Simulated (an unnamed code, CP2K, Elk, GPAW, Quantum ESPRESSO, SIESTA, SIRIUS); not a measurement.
Se: 9 runs at one level of theory

```
Se
1.0
     4.36620    0.00000    0.00000
    -2.18310    3.78124    0.00000
     0.00000    0.00000    4.95360
Se
3
Direct
  0.77460 0.77460 0.00000
  0.00000 0.22540 0.66667
  0.22540 0.00000 0.33333
```

Alike in all runs: task band structure; functional PBE; k mesh 7 × 7 × 6; occupations fermi-dirac, width 0.05 eV; no spin polarisation; no spin-orbit coupling. Pressure is positive in compression and, in plane waves, holds the error of the finite cutoff. Gaps are the smaller of the mesh's and the band path's.

```csv
program and potentials,plane-wave cutoff (eV),notes,band gap (eV),pressure (GPa),largest force (eV/Å)
"Elk, all-electron APW+lo",-,-,1.01,-,0.443
"SIESTA, files PseudoDojo sr-pbe-0.4.1-standard, DZP (energy shift 0.003 Ry; two zetas on semicore shells)",-,atomic basis; 16 valence electrons an atom on average,0.82,6.95,1.615
"CP2K, GTH_POTENTIALS Se GTH-PBE-q6; DZVP-MOLOPT-SR-GTH basis",-,atomic basis; 6 valence electrons an atom on average,1.01,3.55,0.609
"unnamed code, all-electron LAPW, scalar-relativistic",-,-,?,?,?
"SIRIUS, all-electron FP-LAPW (Koelling-Harmon valence), apw+lo standard",-,-,1.03,-,0.398
"Quantum ESPRESSO, PseudoDojo 0.4.1 SR PBE standard",1170,16 valence electrons an atom on average,1.01,2.80,0.424
"SIRIUS, all-electron FP-LAPW (ZORA valence), apw+lo standard",-,-,1.03,-,0.398
"GPAW, GPAW PAW data sets (gpaw-data 1.2.1)",600,6 valence electrons an atom on average,1.01,2.81,0.420
"CP2K, POTENTIAL_UZH Se GTH-PBE-q6; TZVP-MOLOPT-PBE-GTH basis",-,atomic basis; 6 valence electrons an atom on average,1.00,3.65,0.630
```

**Question.** Estimate from the other rows what the run with the unnamed code, all-electron LAPW, scalar-relativistic gave.

**Answer.** Band gap 1.03 eV; pressure 2.78 GPa; largest force 0.395 eV/Å. The other rows, which needn't bracket it: band gap 0.82 to 1.03; pressure 2.80 to 6.95; largest force 0.398 to 1.615.

Wall times with 3 atoms in the input: PBE band structure in the unnamed code, 41 s on 2 threads. The hosts were shared with other jobs. The unnamed code was a development build. Quantum ESPRESSO was version 7.5.
